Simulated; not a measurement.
GaN: the effect of functional

GaN:

```xyz
4
Lattice="3.2011 0.0000 0.0000 -1.6005 2.7722 0.0000 0.0000 0.0000 5.2002" Properties=species:S:1:pos:R:3 pbc="T T T"
Ga    1.6005    0.9241    2.6001
Ga    0.0000    1.8481    0.0000
N     1.6005    0.9241    4.5502
N     0.0000    1.8481    1.9501
```

The cell isn't the ideal one: volume scaled by 1.02.

Alike in all runs:

| Item | Value |
| --- | --- |
| Program | unnamed code |
| Task | single point |
| Potentials or basis | all-electron LAPW, scalar-relativistic |
| Cutoff | 390 eV (chosen from the basis error) |
| Basis error allowed | 0.002 eV/atom |
| k mesh | 10 × 10 × 5 |
| Occupations | fermi-dirac, width 0.05 eV |
| Spin | no spin polarisation |

```csv
functional,gap on the mesh (eV),pressure (GPa),largest force (eV/Å)
LDA,1.84,-7.7,0.12
PBEsol,1.79,-2.6,0.13
r2SCAN,?,?,?
```

Task: What does the run with functional r2SCAN give?

Result: gap on the mesh 2.26 eV; pressure -2.6 GPa; largest force 0.14 eV/Å.

Runs at the PBE level aren't shown here.

Wall times with 4 atoms in the input: LDA single point, 22 s; PBEsol single point, 23 s; r2SCAN single point, 26 s. They ran on 2 threads of Arm Neoverse V2. The times give a sense of scale, and aren't a controlled comparison. The hosts were shared with other jobs. The program was a development build.
